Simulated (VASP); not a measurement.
In2Pt (Damiaoite) under changes of volume

One of the cells (21.908 Å³/atom); the others are scaled copies at fixed shape and fractional positions:

```
Pt In
1.0
     0.00000    3.20307    3.20307
     3.20307    0.00000    3.20307
     3.20307    3.20307    0.00000
Pt In
1 2
Direct
  0.00000 0.00000 0.00000
  0.75000 0.75000 0.75000
  0.25000 0.25000 0.25000
```

| Item | Value |
| --- | --- |
| Program | VASP 6.6.1 |
| Functional | PBE |
| Potentials or basis | VASP PAW PBE potentials, release 64 (Pt, In_d) |
| Cutoff | 520 eV |
| k mesh | 7 × 7 × 7 |
| Occupations | fermi-dirac, width 0.05 eV |
| Spin | no spin polarisation |

| volume (Å³/atom) | energy over the lowest point (meV/atom) | pressure (GPa) |
| --- | --- | --- |
| 20.190 | ? | ? |
| 20.620 | 63.99 | 11.0 |
| 21.049 | 38.00 | 8.1 |
| 21.908 | 7.30 | 3.3 |
| 22.338 | 1.07 | 1.2 |
| 22.767 | 0.00 | -0.6 |

Question: What does the run at 20.190 Å³/atom give?

Answer: Energy over the lowest point 98.27 meV/atom; pressure 14.3 GPa.

Worked out: A Birch-Murnaghan fit of order 3 (a polynomial in V^(-2/3)) to the other rows has its minimum at 22.65 Å³/atom with B0 = V·E''(V) = 93 GPa and B' = 5.3. It gives 98.40 meV/atom at 20.190 Å³/atom, against the run's 98.27, and -dE/dV = 14.5 GPa, against 14.3.

Energies are extrapolated to zero smearing.

Timing: 6 timed runs behind this (PBE equation of state; inputs of 3 atoms) took 45 to 71 s of wall time each (median 63 s), on one MPI rank of Intel Xeon Platinum 8375C (Ice Lake). Launch command: `mpirun -np 1 vasp_std > vasp.out`. The hosts were shared with other jobs, which can slow a run.
